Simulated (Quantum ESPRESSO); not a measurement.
# Si (Fd-3m) in Quantum ESPRESSO: notebook

Runs on Si. Level: LDA. Tasks: single point, equation of state.

Everything below comes from runs of Quantum ESPRESSO 7.5. Logs are shortened: lines on timing, memory, paths and dates and some standing lists are left out, and cuts for length are marked.

## Step 1: The structure

Symmetry: Fd-3m, No. 227, cubic system. The conventional cell has a = 5.427 Å, b = 5.427 Å, c = 5.427 Å, α = 90.00°, β = 90.00°, γ = 90.00°. Si (site symmetry -43m) has 4 Si at 2.35 Å as nearest neighbours.

## Step 2: Single point, LDA, 18.78 Å³/atom

pw.in reads:

```
&CONTROL
  calculation = 'scf'
  prefix = 'pwscf'
  outdir = './tmp'
  pseudo_dir = './pseudo'
  tprnfor = .true.
  tstress = .true.
  disk_io = 'nowf'
/
&SYSTEM
  ibrav = 0
  nat = 2
  ntyp = 1
  ecutwfc = 45
  ecutrho = 360
  nbnd = 9
  occupations = 'fixed'
/
&ELECTRONS
  conv_thr = 4d-10
  electron_maxstep = 120
  mixing_beta = 0.5
/
ATOMIC_SPECIES
Si    28.0850 si_lda_v1.uspp.F.UPF
CELL_PARAMETERS angstrom
   0.0000000000    2.6581656812    2.6581656812
   2.6581656812    0.0000000000    2.6581656812
   2.6581656812    2.6581656812    0.0000000000
ATOMIC_POSITIONS crystal
Si     0.7500000000    0.7500000000    0.7500000000
Si     0.5000000000    0.5000000000    0.5000000000
K_POINTS automatic
10 10 10 0 0 0
```

Potentials or basis: GBRV 1.5 LDA.

Launch:

```
$ OMP_NUM_THREADS=1 pw.x -in pw.in > pw.out
```

pw.out:

```text
This program is part of the open-source Quantum ESPRESSO suite
     for quantum simulation of materials; please cite
[... 9 lines left out ...]
     --------------------
     sticks:   dense  smooth     PW     G-vecs:    dense   smooth      PW
     Sum        1261     637    199                29363    10417    1837

     Using Slab Decomposition

     bravais-lattice index     =            0
     lattice parameter (alat)  =       7.1039  a.u.
     unit-cell volume          =     253.4969 (a.u.)^3
     number of atoms/cell      =            2
     number of atomic types    =            1
     number of electrons       =         8.00
     number of Kohn-Sham states=            9
     kinetic-energy cutoff     =      45.0000  Ry
     charge density cutoff     =     360.0000  Ry
     scf convergence threshold =      4.0E-10
     mixing beta               =       0.5000
     number of iterations used =            8  plain     mixing
     Exchange-correlation= SLA  PZ   NOGX NOGC
                           (   1   1   0   0   0   0   0)

     celldm(1)=   7.103885  celldm(2)=   0.000000  celldm(3)=   0.000000
     celldm(4)=   0.000000  celldm(5)=   0.000000  celldm(6)=   0.000000

     crystal axes: (cart. coord. in units of alat)
               a(1) = (   0.000000   0.707107   0.707107 )
               a(2) = (   0.707107   0.000000   0.707107 )
               a(3) = (   0.707107   0.707107   0.000000 )

     reciprocal axes: (cart. coord. in units 2 pi/alat)
               b(1) = ( -0.707107  0.707107  0.707107 )
               b(2) = (  0.707107 -0.707107  0.707107 )
               b(3) = (  0.707107  0.707107 -0.707107 )

     PseudoPot. # 1 for Si read from file:
     si_lda_v1.uspp.F.UPF
     Pseudo is Ultrasoft + core correction, Zval =  4.0
     Generated by new atomic code, or converted to UPF format
     Using radial grid of  899 points,  6 beta functions with:
                l(1) =   0
                l(2) =   0
                l(3) =   1
                l(4) =   1
                l(5) =   2
                l(6) =   2
     Q(r) pseudized with  8 coefficients,  rinner =    0.900   0.900   0.900
                                                       0.900   0.900

     atomic species   valence    mass     pseudopotential
     Si                4.00    28.08500     Si( 1.00)

     48 Sym. Ops., with inversion, found (24 have fractional translation)

   Cartesian axes

     site n.     atom                  positions (alat units)
         1        Si     tau(   1) = (   1.0606602   1.0606602   1.0606602  )
         2        Si     tau(   2) = (   0.7071068   0.7071068   0.7071068  )

     number of k points=    47
                       cart. coord. in units 2pi/alat
        k(    1) = (   0.0000000   0.0000000   0.0000000), wk =   0.0020000
        k(    2) = (   0.0707107   0.0707107  -0.0707107), wk =   0.0160000
        k(    3) = (   0.1414214   0.1414214  -0.1414214), wk =   0.0160000
        k(    4) = (   0.2121320   0.2121320  -0.2121320), wk =   0.0160000
        k(    5) = (   0.2828427   0.2828427  -0.2828427), wk =   0.0160000
        k(    6) = (  -0.3535534  -0.3535534   0.3535534), wk =   0.0080000
[... 39 lines left out ...]
        k(   46) = (  -0.0707107  -0.3535534   0.6363961), wk =   0.0480000
        k(   47) = (  -0.7071068   0.2828427   0.0000000), wk =   0.0240000

     Dense  grid:    29363 G-vectors     FFT dimensions: (  48,  48,  48)

     Smooth grid:    10417 G-vectors     FFT dimensions: (  32,  32,  32)

     Initial potential from superposition of free atoms

     starting charge       7.9988, renormalised to       8.0000
     Starting wfcs are    8 randomized atomic wfcs +    1 random wfcs

     Self-consistent Calculation

     iteration #  1     ecut=    45.00 Ry     beta= 0.50
     Davidson diagonalization with overlap
     ethr =  1.00E-02,  avg # of iterations =  5.3

     Threshold (ethr) on eigenvalues was too large:
     Diagonalizing with lowered threshold

     Davidson diagonalization with overlap
     ethr =  7.86E-04,  avg # of iterations =  1.1

     total energy              =     -19.25837960 Ry
     estimated scf accuracy    <       0.06472451 Ry

     iteration #  2     ecut=    45.00 Ry     beta= 0.50
     Davidson diagonalization with overlap
     ethr =  8.09E-04,  avg # of iterations =  1.0

     total energy              =     -19.25789179 Ry
     estimated scf accuracy    <       0.00922843 Ry

     iteration #  3     ecut=    45.00 Ry     beta= 0.50
     Davidson diagonalization with overlap
     ethr =  1.15E-04,  avg # of iterations =  2.3

     total energy              =     -19.25850196 Ry
     estimated scf accuracy    <       0.00018924 Ry

     iteration #  4     ecut=    45.00 Ry     beta= 0.50
     Davidson diagonalization with overlap
     ethr =  2.37E-06,  avg # of iterations =  6.0

     total energy              =     -19.25857366 Ry
     estimated scf accuracy    <       0.00000351 Ry

     iteration #  5     ecut=    45.00 Ry     beta= 0.50
     Davidson diagonalization with overlap
     ethr =  4.39E-08,  avg # of iterations =  3.5

     total energy              =     -19.25857816 Ry
     estimated scf accuracy    <       0.00000010 Ry

     iteration #  6     ecut=    45.00 Ry     beta= 0.50
     Davidson diagonalization with overlap
     ethr =  1.21E-09,  avg # of iterations =  2.5

     total energy              =     -19.25857819 Ry
     estimated scf accuracy    <          1.9E-09 Ry

     iteration #  7     ecut=    45.00 Ry     beta= 0.50
     Davidson diagonalization with overlap
     ethr =  2.38E-11,  avg # of iterations =  3.0

     End of self-consistent calculation

          k = 0.0000 0.0000 0.0000 (  1291 PWs)   bands (ev):

    -5.7207   6.6910   6.6910   6.6910   9.2447   9.2447   9.2447  10.6169
    14.6399

          k = 0.0707 0.0707-0.0707 (  1297 PWs)   bands (ev):

    -5.5825   5.5194   6.4784   6.4784   9.3359   9.5564   9.5564  11.4501
    14.0766

          k = 0.1414 0.1414-0.1414 (  1302 PWs)   bands (ev):

    -5.1739   3.5815   6.0773   6.0773   9.0222  10.0803  10.0803  13.1504
    13.7360

          k = 0.2121 0.2121-0.2121 (  1293 PWs)   bands (ev):

    -4.5205   1.7078   5.7297   5.7297   8.6650  10.2136  10.2136  14.3308
    14.3315

          k = 0.2828 0.2828-0.2828 (  1299 PWs)   bands (ev):

    -3.7175   0.1436   5.5115   5.5115   8.4264  10.0526  10.0526  14.4415
    15.8016

          k =-0.3536-0.3536 0.3536 (  1308 PWs)   bands (ev):

    -3.2183  -0.6131   5.4382   5.4382   8.3446   9.9614   9.9614  14.3013
    18.3842

          k = 0.1414-0.0000 0.0000 (  1299 PWs)   bands (ev):

    -5.5362   5.7881   6.0671   6.0671   8.8271  10.0906  10.0906  11.3654
    13.4411

          k = 0.2121 0.0707-0.0707 (  1305 PWs)   bands (ev):

    -5.2166   4.1903   5.6067   5.8166   8.8925  10.2485  10.7731  11.7804
    13.7273

          k = 0.2828 0.1414-0.1414 (  1306 PWs)   bands (ev):

    -4.6406   2.3376   5.2752   5.3635   9.0741  10.1800  11.0300  12.0009
    15.0682

          k = 0.3536 0.2121-0.2121 (  1296 PWs)   bands (ev):

    -3.8670   0.6731   4.9310   5.1267   8.9635  10.0484  10.7983  13.1394
    15.6183

          k =-0.2828-0.4243 0.4243 (  1283 PWs)   bands (ev):

    -3.1660  -0.4439   4.6219   5.1684   8.9023   9.9725  10.4970  14.5512
    15.6406

          k =-0.2121-0.3536 0.3536 (  1294 PWs)   bands (ev):

    -3.3516  -0.1728   4.4788   5.3845   8.9945  10.0883  10.3347  14.7832
    15.4034

          k =-0.1414-0.2828 0.2828 (  1298 PWs)   bands (ev):

    -4.1410   1.1973   4.5303   5.7405   9.2240  10.2891  10.3598  13.7770
    13.8563

          k =-0.0707-0.2121 0.2121 (  1304 PWs)   bands (ev):

    -4.8605   2.9403   4.8046   6.1699   9.5444  10.0784  10.4295  12.8347
    12.9897

          k = 0.0000-0.1414 0.1414 (  1299 PWs)   bands (ev):

    -5.3537   4.6321   5.4336   6.5134   9.6188   9.8179   9.8218  12.2532
    13.2607

          k = 0.2828-0.0000 0.0000 (  1307 PWs)   bands (ev):

    -4.9866   4.0875   5.1003   5.1003   8.0396  10.5648  11.7066  11.7066
    14.2028

          k = 0.3536 0.0707-0.0707 (  1298 PWs)   bands (ev):

    -4.4940   2.7658   4.5735   4.7350   8.1408  10.0650  12.0006  12.3036
    15.7590

          k = 0.4243 0.1414-0.1414 (  1286 PWs)   bands (ev):

    -3.7757   1.2318   3.9141   4.5709   8.3451  10.7280  11.8072  12.2064
    16.9811

          k =-0.2121-0.4950 0.4950 (  1280 PWs)   bands (ev):

    -2.9851  -0.0437   3.3758   4.6222   8.4101  11.4803  11.8350  12.4539
    16.6204

          k =-0.1414-0.4243 0.4243 (  1287 PWs)   bands (ev):

    -2.8139  -0.2745   3.0525   4.8788   8.6560  11.3937  11.5163  14.4109
    15.2957

          k =-0.0707-0.3536 0.3536 (  1294 PWs)   bands (ev):

    -3.5261   0.7962   3.0107   5.3039   9.1115  11.2634  11.3751  13.5098
    13.6029

          k = 0.0000-0.2828 0.2828 (  1301 PWs)   bands (ev):

    -4.2928   2.1156   3.4683   5.8070   9.6341  10.7350  11.0511  12.5901
    12.7367

          k = 0.4243 0.0000-0.0000 (  1291 PWs)   bands (ev):

    -4.0849   2.2338   4.3200   4.3200   7.3854   8.9368  13.5339  13.5339
    16.3747

          k = 0.4950 0.0707-0.0707 (  1291 PWs)   bands (ev):

    -3.4357   1.1780   3.6362   4.1060   7.5736   8.7787  13.8786  13.9346
    17.3526

          k =-0.1414-0.5657 0.5657 (  1292 PWs)   bands (ev):

    -2.6324   0.1086   2.7373   4.1157   7.7380  10.0046  13.6365  13.7111
    17.5187

          k =-0.0707-0.4950 0.4950 (  1294 PWs)   bands (ev):

    -2.1672  -0.4147   2.1389   4.3463   7.9894  11.8618  13.2240  13.5654
    15.3132

          k =-0.0000-0.4243 0.4243 (  1306 PWs)   bands (ev):

    -2.7485   0.2145   2.1061   4.7692   8.4791  12.5686  12.7682  13.7736
    13.8208

          k = 0.5657-0.0000 0.0000 (  1290 PWs)   bands (ev):

    -2.8560   0.3862   3.8319   3.8319   7.0660   7.7835  15.4614  15.4614
    18.5397

          k =-0.0707-0.6364 0.6364 (  1295 PWs)   bands (ev):

    -2.0822  -0.4965   3.1791   3.7818   7.2956   8.1019  15.6866  15.8443
    17.8397

          k = 0.0000-0.5657 0.5657 (  1296 PWs)   bands (ev):

    -1.5544  -0.9509   2.3131   3.9598   7.5196   9.7736  15.0325  15.5720
    15.7967

          k =-0.7071 0.0000 0.0000 (  1298 PWs)   bands (ev):

    -1.3428  -1.3428   3.6667   3.6667   7.1761   7.1761  17.2160  17.2160
    17.8295

          k = 0.2828 0.1414 0.0000 (  1306 PWs)   bands (ev):

    -4.8112   3.2656   4.4534   5.6738   8.9918  10.6028  11.2188  11.4555
    14.1178

          k = 0.3536 0.2121-0.0707 (  1298 PWs)   bands (ev):

    -4.1621   1.7736   3.8501   5.2679   9.3648  10.3800  11.4088  11.8904
    14.7311

          k =-0.2828-0.4243 0.5657 (  1289 PWs)   bands (ev):

    -3.3603   0.3152   3.6277   4.8874   9.4454   9.9461  11.8419  12.8120
    16.0379

          k =-0.2121-0.3536 0.4950 (  1292 PWs)   bands (ev):

    -2.8544  -0.4230   3.5731   4.7367   9.5411   9.6736  11.7904  14.5945
    14.7220

          k = 0.4243 0.1414-0.0000 (  1298 PWs)   bands (ev):

    -3.9245   1.8464   3.6838   4.4678   8.3704   9.6326  12.0359  13.4104
    15.8598

          k =-0.2121-0.4950 0.6364 (  1290 PWs)   bands (ev):

    -3.1563   0.6780   3.0311   4.1055   8.7483  10.3764  11.6404  13.8135
    16.9259

          k =-0.1414-0.4243 0.5657 (  1285 PWs)   bands (ev):

    -2.4484  -0.2611   2.6021   4.0455   8.9342  11.0728  12.2812  13.7568
    14.8064

          k =-0.0707-0.3536 0.4950 (  1286 PWs)   bands (ev):

    -2.6672   0.0216   2.4302   4.3062   9.3053  10.8203  12.7314  13.5417
    14.5179

          k = 0.0000-0.2828 0.4243 (  1295 PWs)   bands (ev):

    -3.4594   1.0380   2.7360   4.7834   9.8562  10.3557  11.4312  13.0912
    14.8085

          k =-0.1414-0.5657 0.7071 (  1282 PWs)   bands (ev):

    -2.7264   0.3013   3.2476   3.5929   8.0410   8.6091  13.6252  15.4472
    17.3881

          k =-0.0707-0.4950 0.6364 (  1289 PWs)   bands (ev):

    -1.9330  -0.5150   2.4719   3.4960   8.3908   9.9059  13.1935  15.0507
    15.8393

          k = 0.0000-0.4243 0.5657 (  1283 PWs)   bands (ev):

    -1.9241  -0.4993   2.0174   3.7861   8.7414  11.7689  12.8258  13.0920
    15.3403

          k =-0.7071 0.1414 0.0000 (  1294 PWs)   bands (ev):

    -1.2794  -1.2794   3.1996   3.1996   8.0981   8.0981  15.4227  15.4227
    17.5543

          k =-0.1414-0.4243 0.7071 (  1291 PWs)   bands (ev):

    -2.3741  -0.0139   2.4137   3.4694  10.0540  10.3494  11.2491  14.6418
    15.4043

          k =-0.0707-0.3536 0.6364 (  1274 PWs)   bands (ev):

    -1.8207  -0.5547   2.2403   3.1964  10.2673  10.7137  12.1359  12.6893
    15.8526

          k =-0.7071 0.2828 0.0000 (  1286 PWs)   bands (ev):

    -1.1659  -1.1659   2.6231   2.6231  10.0610  10.0610  12.7449  12.7449
    17.5669

     highest occupied, lowest unoccupied level (ev):     6.6910    7.0660

!    total energy              =     -19.25857819 Ry
     estimated scf accuracy    <          2.4E-11 Ry

     The total energy is the sum of the following terms:
     one-electron contribution =       5.53997746 Ry
     hartree contribution      =       1.06001586 Ry
     xc contribution           =      -8.70044907 Ry
     ewald contribution        =     -17.15812244 Ry

     convergence has been achieved in   7 iterations

     Forces acting on atoms (cartesian axes, Ry/au):

     atom    1 type  1   force =     0.00000000    0.00000000    0.00000000
     atom    2 type  1   force =     0.00000000   -0.00000000   -0.00000000

     Total force =     0.000000     Total SCF correction =     0.000000

     Computing stress (Cartesian axis) and pressure

          total   stress  (Ry/bohr**3)                   (kbar)     P=       50.21
   0.00034130  -0.00000000   0.00000000           50.21       -0.00        0.00
  -0.00000000   0.00034130   0.00000000           -0.00       50.21        0.00
   0.00000000   0.00000000   0.00034130            0.00        0.00       50.21

=------------------------------------------------------------------------------=
   JOB DONE.
=------------------------------------------------------------------------------=
```

It took 8.1 s on 1 thread of Arm Neoverse V2, shared host; peak memory 0.14 GiB.

Results:

```yaml
Free_energy: -262.0263 eV
Pressure: 5.0 GPa
Band_gap_on_the_k_mesh: 0.38 eV, indirect (least direct gap 2.55 eV)
```

## Step 3: Single point, LDA, 19.18 Å³/atom

Changes to pw.in since step 2:

```diff
@@ -26,5 +26,5 @@
 CELL_PARAMETERS angstrom
-   0.0000000000    2.6581656812    2.6581656812
-   2.6581656812    0.0000000000    2.6581656812
-   2.6581656812    2.6581656812    0.0000000000
+   0.0000000000    2.6768857746    2.6768857746
+   2.6768857746    0.0000000000    2.6768857746
+   2.6768857746    2.6768857746    0.0000000000
 ATOMIC_POSITIONS crystal
```

Potentials or basis: GBRV 1.5 LDA.

Launch:

```
$ OMP_NUM_THREADS=1 pw.x -in pw.in > pw.out
```

Run time: 8.2 s. Hardware: 1 thread of Arm Neoverse V2, shared host; peak memory 0.14 GiB.

The run converged. Its results:

| Item | Value |
| --- | --- |
| Free energy | -262.0453 eV |
| Pressure | 2.7 GPa |
| Band gap on the k mesh | 0.41 eV, indirect (least direct gap 2.55 eV) |

## Step 4: Single point, LDA, 19.58 Å³/atom

Changes to pw.in since step 3:

```diff
@@ -26,5 +26,5 @@
 CELL_PARAMETERS angstrom
-   0.0000000000    2.6768857746    2.6768857746
-   2.6768857746    0.0000000000    2.6768857746
-   2.6768857746    2.6768857746    0.0000000000
+   0.0000000000    2.6953476392    2.6953476392
+   2.6953476392    0.0000000000    2.6953476392
+   2.6953476392    2.6953476392    0.0000000000
 ATOMIC_POSITIONS crystal
```

Launch:

```
$ OMP_NUM_THREADS=1 pw.x -in pw.in > pw.out
```

Run time: 8.2 s. Hardware: 1 thread of Arm Neoverse V2, shared host; peak memory 0.14 GiB.

It converged, with:

- Free energy: -262.0532 eV
- Pressure: 0.5 GPa
- Band gap on the k mesh: 0.45 eV, indirect (least direct gap 2.54 eV)

## Step 5: Single point, LDA, 19.98 Å³/atom

Changes to pw.in since step 4:

```diff
@@ -26,5 +26,5 @@
 CELL_PARAMETERS angstrom
-   0.0000000000    2.6953476392    2.6953476392
-   2.6953476392    0.0000000000    2.6953476392
-   2.6953476392    2.6953476392    0.0000000000
+   0.0000000000    2.7135600000    2.7135600000
+   2.7135600000    0.0000000000    2.7135600000
+   2.7135600000    2.7135600000    0.0000000000
 ATOMIC_POSITIONS crystal
```

Launch:

```
$ OMP_NUM_THREADS=1 pw.x -in pw.in > pw.out
```

It took 8.4 s on 1 thread of Arm Neoverse V2, shared host; peak memory 0.14 GiB.

The run converged. Its results:

```
Free energy            : -262.0510 eV
Pressure               : -1.4 GPa
Band gap on the k mesh : 0.48 eV, indirect (least direct gap 2.53 eV)
```

## Step 6: Single point, LDA, 20.38 Å³/atom

Changes to pw.in since step 5:

```diff
@@ -26,5 +26,5 @@
 CELL_PARAMETERS angstrom
-   0.0000000000    2.7135600000    2.7135600000
-   2.7135600000    0.0000000000    2.7135600000
-   2.7135600000    2.7135600000    0.0000000000
+   0.0000000000    2.7315311198    2.7315311198
+   2.7315311198    0.0000000000    2.7315311198
+   2.7315311198    2.7315311198    0.0000000000
 ATOMIC_POSITIONS crystal
```

Potentials or basis: GBRV 1.5 LDA.

Launch:

```
$ OMP_NUM_THREADS=1 pw.x -in pw.in > pw.out
```

Run time: 8.6 s. Hardware: 1 thread of Arm Neoverse V2, shared host; peak memory 0.14 GiB.

It converged, with:

```
Free energy            : -262.0397 eV
Pressure               : -3.1 GPa
Band gap on the k mesh : 0.51 eV, indirect (least direct gap 2.52 eV)
```

## Step 7: Single point, LDA, 20.78 Å³/atom

Changes to pw.in since step 6:

```diff
@@ -26,5 +26,5 @@
 CELL_PARAMETERS angstrom
-   0.0000000000    2.7315311198    2.7315311198
-   2.7315311198    0.0000000000    2.7315311198
-   2.7315311198    2.7315311198    0.0000000000
+   0.0000000000    2.7492688318    2.7492688318
+   2.7492688318    0.0000000000    2.7492688318
+   2.7492688318    2.7492688318    0.0000000000
 ATOMIC_POSITIONS crystal
```

Launch:

```
$ OMP_NUM_THREADS=1 pw.x -in pw.in > pw.out
```

Wall time 8.7 s (1 thread of Arm Neoverse V2, shared host); peak memory 0.15 GiB.

It converged, with:

- Free energy: -262.0203 eV
- Pressure: -4.6 GPa
- Band gap on the k mesh: 0.54 eV, indirect (least direct gap 2.45 eV)

## Step 8: Single point, LDA, 21.18 Å³/atom

Changes to pw.in since step 7:

```diff
@@ -26,5 +26,5 @@
 CELL_PARAMETERS angstrom
-   0.0000000000    2.7492688318    2.7492688318
-   2.7492688318    0.0000000000    2.7492688318
-   2.7492688318    2.7492688318    0.0000000000
+   0.0000000000    2.7667805704    2.7667805704
+   2.7667805704    0.0000000000    2.7667805704
+   2.7667805704    2.7667805704    0.0000000000
 ATOMIC_POSITIONS crystal
```

Launch:

```
$ OMP_NUM_THREADS=1 pw.x -in pw.in > pw.out
```

Run time: 8.7 s. Hardware: 1 thread of Arm Neoverse V2, shared host; peak memory 0.15 GiB.

The run converged. Its results:

* Free energy: -261.9936 eV
* Pressure: -6.0 GPa
* Band gap on the k mesh: 0.57 eV, indirect (least direct gap 2.37 eV)

## Step 9: Equation of state, LDA

Potentials or basis: GBRV 1.5 LDA.

No new run: the results of the series are fitted here.

What came out:

- Equilibrium volume: 19.69 Å³/atom
- Bulk modulus: 97 GPa
- Pressure derivative of the bulk modulus: 4.3

Energy against volume, from the lowest point:
| volume (Å³/atom) | energy (meV/atom) |
| --- | --- |
| 18.782 | 13.45 |
| 19.182 | 3.93 |
| 19.581 | 0.00 |
| 19.981 | 1.12 |
| 20.381 | 6.76 |
| 20.780 | 16.44 |
| 21.180 | 29.79 |

LDA usually gives volumes a few per cent too small. Zero-point motion and thermal expansion aren't in these numbers.
